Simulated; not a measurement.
This script for a single point of CdO, space group Fm-3m with the program, Python API holds a mistake.

Script `cdo.py`:
```python
"""SCF run for CdO."""

import sys

import dft as az
import numpy as np
import pandas as pd


def main() -> None:
    structure = (
        az.Lattice.fcc(4.699)
        .space_group(225)
        .atom("Cd", (0.0, 0.0, 0.0))
        .atom("O", (0.5, 0.0, 0.0))
        .primitive()
    )

    # the calculation
    setup = (
        structure.calculation()
        .scf(tolerance=1e-08)
        .basis(420)
        .occupations("fixed")
        .functional("pbe")
        .kpoints(7)
        .stress()
        .forces()
        .bader_charges()
        .band_table()
        .band_densities([("v1", "v1"), ("c1", "c1")])
    )
    try:
        out = setup.run()
    except az.NonConvergedError as error:
        sys.exit(f"no convergence: {error}")
    except az.RefusalError as error:
        sys.exit(f"input refused: {error}")
    report = out.report

    for key in ("converged", "n_iterations", "n_electrons", "n_kpoints", "n_pw", "n_symmetry_ops", "free_energy_ev", "fermi_energy_ev"):
        print(f"{key:18s} {report[key]}")

    # pressure is a third of the trace
    stress = np.array(report["stress_gpa"])
    print(f"pressure {np.trace(stress) / 3:.3f} GPa")
    print("stress tensor, GPa, positive in compression")
    print(np.round(stress, 3) + 0.0)

    # forces, one row an atom
    forces = np.array(report["forces_ev_ang"])
    norms = np.linalg.norm(forces, axis=1)
    print("largest force {:.4f} eV/A on atom {}".format(norms.max(), norms.argmax()))
    print(np.array2string(forces, precision=4, suppress_small=True))

    basins = out.bader_charges()
    frame = pd.DataFrame([(a.symbol, a.partial_charge_e, a.basin.volume_ang3) for a in basins.atoms], columns=["atom", "charge (e)", "volume (A^3)"])
    print(frame.round(3).to_string())
    print("sum of charges", round(frame["charge (e)"].sum(), 4), " sum of volumes", round(frame["volume (A^3)"].sum(), 3))

    # direct or indirect, as far as the mesh can tell
    levels = np.array(report["eigenvalues_ev"])
    filled = round(report["n_electrons"] / 2)
    top, bottom = levels[:, filled - 1], levels[:, filled]
    print("top of band", filled, "at k =", report["kpoints_frac"][top.argmax()], f"{top.max():.4f} eV")
    print("bottom of band", filled + 1, "at k =", report["kpoints_frac"][bottom.argmin()], f"{bottom.min():.4f} eV")
    print(f"gap by band count {bottom.min() - top.max():.3f} eV, least direct gap {(bottom - top).min():.3f} eV")

    # how spread out the top filled and lowest empty bands are
    for name, window in zip(("top filled band", "lowest empty band"), out.band_densities().windows):
        field = window.outcome.density.channels[0].density_e_per_ang3
        ratio = field.mean() ** 2 / np.mean(field ** 2)
        print(f"{name}: band {window.window.first}, participation ratio {ratio:.3f} of the cell")


if __name__ == "__main__":
    main()
```

```console
$ python cdo.py
DeckWarning: output.stress: scf.convergence.dr2_threshold = 1e-8 eV is looser than the 2e-10 eV advised for a printed stress (1e-10 eV for each atom of the cell: 2). What an SCF threshold leaves in a [...]
RunWarning: iter 1: σ=0 fill of 13 bands saw a band overlap (occupied 12.6233 eV > unoccupied 12.2848 eV) — on an unconverged iterate often a transient of an unconverged empty band; one that stands [...]
RunWarning: the bands overlap at the fill by count (13 filled at each k-point of a channel): the highest filled level, 12.636243 eV at k-index 3, stands 0.3467 eV over the lowest empty one, 12.289535 [...]
converged          True
n_iterations       6
n_electrons        26.0
n_kpoints          20
n_pw               531
n_symmetry_ops     48
free_energy_ev     -8821.417639791998
fermi_energy_ev    12.636242831087703
pressure 6.041 GPa
stress tensor, GPa, positive in compression
[[6.041 0.    0.   ]
 [0.    6.041 0.   ]
 [0.    0.    6.041]]
largest force 0.0000 eV/A on atom 1
[[-0.  0. -0.]
 [ 0.  0.  0.]]
  atom  charge (e)  volume (A^3)
0   Cd       1.178        14.103
1    O      -1.178        11.836
sum of charges -0.0  sum of volumes 25.939
top of band 13 at k = [0.0, 0.0, 0.42857142857142855] 12.6362 eV
bottom of band 14 at k = [0.0, 0.0, 0.0] 12.2895 eV
gap by band count -0.347 eV, least direct gap 0.950 eV
top filled band: band 13, participation ratio 0.145 of the cell
lowest empty band: band 14, participation ratio 0.365 of the cell
```
(Warnings from the package without file and line, shortened.)

The script ran to its end, but the result can't be trusted. Why?

The fault: fixed occupations, though the bands overlap at this level of theory. The change:

```diff
--- before
+++ after
@@ -23,3 +23,3 @@
         .basis(420)
-        .occupations("fixed")
+        .occupations("fermi_dirac", width=0.05)
         .functional("pbe")
```

The mended script runs so:

Output of `python cdo.py`:
```text
DeckWarning: output.stress: scf.convergence.dr2_threshold = 1e-8 eV is looser than the 2e-10 eV advised for a printed stress (1e-10 eV for each atom of the cell: 2). What an SCF threshold leaves in a stress goes as its square root, and in the free energy as the threshold itself, and one threshold admits the most on a [...]
converged          True
n_iterations       6
n_electrons        26.0
n_kpoints          20
n_pw               531
n_symmetry_ops     48
free_energy_ev     -8821.420968102342
fermi_energy_ev    12.804272004190295
pressure 6.119 GPa
stress tensor, GPa, positive in compression
[[6.119 0.    0.   ]
 [0.    6.119 0.   ]
 [0.    0.    6.119]]
largest force 0.0000 eV/A on atom 1
[[ 0. -0. -0.]
 [ 0. -0. -0.]]
  atom  charge (e)  volume (A^3)
0   Cd       1.175        14.113
1    O      -1.175        11.826
sum of charges -0.0  sum of volumes 25.939
top of band 13 at k = [0.0, 0.0, 0.42857142857142855] 12.6283 eV
bottom of band 14 at k = [0.0, 0.0, 0.0] 12.2864 eV
gap by band count -0.342 eV, least direct gap 0.955 eV
top filled band: band 13, participation ratio 0.145 of the cell
lowest empty band: band 14, participation ratio 0.365 of the cell
```
(Warnings from the package without file and line, shortened.)

Total energies depend on the potentials; only differences at equal settings carry meaning. A total without «per atom» is that of the cell as typed. For a metal this k-point mesh is coarse: on a finer one energies can move by several to tens of meV an atom and pressures by half a GPa or more, differences at one mesh by less. An absolute Fermi energy rests on an arbitrary zero of the periodic potential and has no direct meaning. Bader volumes count only the part of each basin above a small density, so their sum can fall short of the cell. A gap by band count of zero or less means overlapping bands, a metal. At these settings the cell as given stands under about 6 GPa, so it isn't at this functional's equilibrium volume. The structure is a deposited one; some such entries were measured under pressure or heat, so a shift against it needn't be the functional's error alone. Levels are Kohn-Sham eigenvalues on this mesh, without spin-orbit coupling. The whole script took 9.2 s on 1 thread of Arm Neoverse V1, on a shared host, peak memory 0.39 GiB.

(Lines on the test bed's own set-up are left out of the output.)
